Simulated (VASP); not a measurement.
The system is Li2HN.

```
Li H N
1.0
     7.83923    0.00000    0.00000
     0.00000    3.60049    0.00000
     0.00000    0.00000    4.91745
Li H N
8 4 4
Direct
  0.60182 0.25000 0.03574
  0.10182 0.25000 0.46426
  0.39818 0.75000 0.96426
  0.89818 0.75000 0.53574
  0.70227 0.25000 0.59001
  0.20228 0.25000 0.90999
  0.29773 0.75000 0.40999
  0.79773 0.75000 0.09001
  0.92154 0.25000 0.10692
  0.42154 0.25000 0.39308
  0.07846 0.75000 0.89308
  0.57846 0.75000 0.60692
  0.85250 0.25000 0.28583
  0.35250 0.25000 0.21417
  0.14750 0.75000 0.71417
  0.64750 0.75000 0.78583
```

The cell comes from a database or a generator and needn't be the stable form of this composition.

Base run:

```yaml
Program: VASP 6.6.1
Functional: PBE
Potentials_or_basis: VASP PAW PBE potentials, release 64 (Li_sv, H, N)
Cutoff: 520 eV
k_mesh: 4 × 8 × 6, shifted
Occupations: fermi-dirac, width 0.02 eV
Spin: no spin polarisation
```

Its results: band gap on the k mesh 2.47 eV, direct; largest force 0.232 eV/Å.

**Question.** The run is repeated on the same cell with these changes: k mesh from 4 × 8 × 6, shifted to 4 × 8 × 6. What comes out?

**Answer.** Band gap on the k mesh 2.12 eV, direct; largest force 0.232 eV/Å.

A k mesh can miss the band edges.

Of two timed runs behind this (inputs of 16 atoms), the shorter took 3.1 min of wall time and the longer 6.1 min, on one MPI rank of Intel Xeon 6975P-C (Granite Rapids). Launch command: `mpirun -np 1 vasp_std > vasp.out`. The hosts were shared with other jobs, which can slow a run.
